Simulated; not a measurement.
# LuBi: single point with PBEsol

The system is LuBi.

```
CELL_PARAMETERS angstrom
0.00000 3.10197 3.10197
3.10197 0.00000 3.10197
3.10197 3.10197 0.00000
ATOMIC_POSITIONS crystal
Bi 0.00000 0.00000 0.00000
Lu 0.50000 0.50000 0.50000
```

The cell comes from a database or a generator and needn't be the stable form of this composition.

```json
{"Program": "unnamed code", "Task": "single point", "Functional": "PBEsol", "Potentials or basis": "all-electron LAPW, scalar-relativistic", "Cutoff": "216 eV (chosen from the basis error)", "Basis error allowed": "0.001 eV/atom", "k mesh": "8 × 8 × 8", "Occupations": "gaussian, width 0.1 eV", "Spin": "no spin polarisation"}
```

* Pressure: -1.9 GPa
* Band gap on the k mesh: none (metal or under the smearing width)

Levels at points of the mesh, in eV from the Fermi level:
```csv
k point,band 32,band 33,band 34,band 35,band 36,band 37,band 38,band 39,band 40,band 41
"(0.00, 0.00, 0.00)",-5.64,-5.64,0.87,0.87,0.87,1.13,1.13,1.13,1.91,1.93
"(0.00, 0.00, -0.50)",-5.64,-5.63,-4.93,-1.83,-1.83,2.62,2.81,2.81,2.88,5.89
"(0.00, -0.50, -0.50)",-5.65,-5.65,-3.41,-0.97,-0.97,-0.44,1.28,2.76,3.55,3.55
```

Run time: 16 s on 1 thread of Arm Neoverse V1, on a shared host, peak memory 0.34 GiB.

Caveat: spin-orbit coupling is left out, which moves the levels of the heavy elements.
